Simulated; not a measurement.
A sound run on HfNi (Cmcm), total moment held at 0.6 μB (DFT, PBEsol, PAW with the program's default frozen-core files, scalar-relativistic):

```yaml
crystal:
  lattice:
    - [1.60093006, -4.91694006, 0.0]
    - [1.60093006, 4.91694006, 0.0]
    - [0.0, 0.0, 4.03489344]
  atoms:
    - { symbol: Hf, position: [0.8610144, 0.1389856, 0.75], spin: 0.15 }
    - { symbol: Hf, position: [0.1389856, 0.8610144, 0.25], spin: 0.15 }
    - { symbol: Ni, position: [0.58425451, 0.41574549, 0.75], spin: 0.15 }
    - { symbol: Ni, position: [0.41574549, 0.58425451, 0.25], spin: 0.15 }
magnetization:
  spin_polarized: true
  initial_magnetization: 0.6
  spin_locking: { lock_magnetization: hard }
kpoints:
  mp_grid: { grid: [9, 9, 7] }
scf:
  occupations: { method: fermi_dirac, width: 0.08 }
  lower_state_search: "off"
hamiltonian:
  xc: pbesol
  pseudopotentials: { kind: paw }
output:
  forces: true
  stress: true
  eigenvalues: true
  write_density: true
  write_potential: true
  elf: true
  volumetric_format: npy
```

It converged in 13 iterations. Site moments (μB): Hf1 0.08, Hf2 0.08, Ni3 0.09, Ni4 0.09. Cell moment 0.60 μB. Pressure -1.43 GPa.

The input is then changed, output keys apart:

```diff
+  convergence: { dr2_threshold: 1.0e-09 }
```

Q: What does the program do with it?

A: The run converged. Free energy -42808.0173 eV against -42808.0173 eV, cell moment 0.60 μB, pressure -1.43 GPa. The change did no harm here: the energy is that of the sound run to 1 meV per atom.
```
Warning: output.stress: scf.convergence.dr2_threshold = 1e-9 eV is looser than the 4e-10 eV advised for a printed stress (1e-10 eV for each atom of the cell: 4). What an SCF threshold leaves in a stress goes as its square root, and in the free energy as the threshold itself, and one threshold admits the most on a small cell: of the crystals measured, under no hybrid functional and no lock of the m …
Engine: dft
Pseudopotentials: kind: paw
Pseudopotential: Hf, paw, valence charge 26, recommended cutoff 420 eV (normal), Hf.paw
Pseudopotential: Ni, paw, valence charge 18, recommended cutoff 420 eV (normal), Ni.paw
Functional definition: PBEsol
  exchange = pbesol_x
  correlation = pbesol_c
Crystal: 4 atoms, lattice volume = 63.523 Å³
Basis set: ecut = 420 eV, 1257 PW (Γ), exchange–correlation on 72×72×54 points (8 copies of the dense FFT grid, shifted against one another)
Bands: 54, of which v1, the nominal top of the filled ones, is band 44 counted from 1 (43 counted from 0)
Symmetry: 8 space group operations
Space group: Cmcm (ITA 63), of the structure as read, at distance tolerance 4.0e-5 Å
Magnetic group: BNS 63.457 (UNI 555), of the structure as read, at distance tolerance 4.0e-5 Å
k-points: 100 of 567
[...]
  atom   1  Hf     0.00000000     0.11958179     0.00000000
  atom   2  Hf    -0.00000000    -0.11958179     0.00000000
  atom   3  Ni     0.00000000     0.12999690    -0.00000000
  atom   4  Ni    -0.00000000    -0.12999690     0.00000000
  max |Σ_I F_I| component: 0.00e0 eV/Å
--- Stress (GPa, compression-positive) ---
       -0.337413      -0.000000       0.000000
       -0.000000      -2.745479      -0.000000
        0.000000      -0.000000      -1.219675
  P = ⅓ Tr σ = -1.4342 GPa (-14.342 kbar)
--- Band table (eV; the first three rows and the last of 200) ---
  k-point 0 ↑: bands = ["-83.0773", "-83.0713", "-43.6745", "-43.6355", "-43.6025", "-43.5874", "-43.5809", "-43.5786", "-41.6320", "-41.6059", "-10.4621", "-10.4223", "-10.2203", "-10.1629", "-10.1509", "-10.1109", "8.4075", "8.4136", "8.4165", "8.4209", "8.4370", "8.4373", "8.4386", "8.4398", "8.4402", "8.4485", "8.4524", "8.4554", "8.4555", "8.4597", "11.8890", "15.7700", "15.9282", "16.5278",  …
  k-point 1 ↑: bands = ["-83.0770", "-83.0716", "-43.6740", "-43.6397", "-43.5996", "-43.5870", "-43.5812", "-43.5790", "-41.6299", "-41.6065", "-10.4472", "-10.4224", "-10.2387", "-10.1647", "-10.1607", "-10.1138", "8.4071", "8.4083", "8.4202", "8.4209", "8.4356", "8.4358", "8.4377", "8.4402", "8.4414", "8.4504", "8.4524", "8.4544", "8.4567", "8.4599", "12.1493", "15.8100", "15.9325", "16.6641",  …
  k-point 2 ↑: bands = ["-83.0761", "-83.0724", "-43.6717", "-43.6490", "-43.5937", "-43.5861", "-43.5821", "-43.5803", "-41.6246", "-41.6084", "-10.4177", "-10.4078", "-10.2827", "-10.2037", "-10.1544", "-10.1219", "8.4031", "8.4050", "8.4200", "8.4238", "8.4321", "8.4331", "8.4385", "8.4416", "8.4455", "8.4479", "8.4506", "8.4565", "8.4583", "8.4614", "12.8917", "15.8087", "15.9585", "16.8714",  …
  k-point 99 ↓: bands = ["-83.0074", "-83.0061", "-43.6018", "-43.5940", "-43.5242", "-43.5201", "-43.5148", "-43.5134", "-41.5712", "-41.5694", "-10.4420", "-10.4296", "-10.1213", "-10.1110", "-10.0846", "-10.0657", "8.4192", "8.4200", "8.4305", "8.4335", "8.4449", "8.4488", "8.4492", "8.4507", "8.4556", "8.4613", "8.4695", "8.4705", "8.4714", "8.4742", "15.0316", "15.6126", "16.2521", "16.7174", …
```

Time and hardware: of two timed runs behind this (inputs of 4 atoms), the shorter needed 30 s of wall time and the longer 41 s, on 2 threads of Arm Neoverse V2. Launch command: `dft run input.yaml --threads 2 --pin off --max-ram 6144MiB --backend cpu --events-out ev --progress --plain --runs-dir out`. The hosts were shared, so the times are rough. The program was a development build.
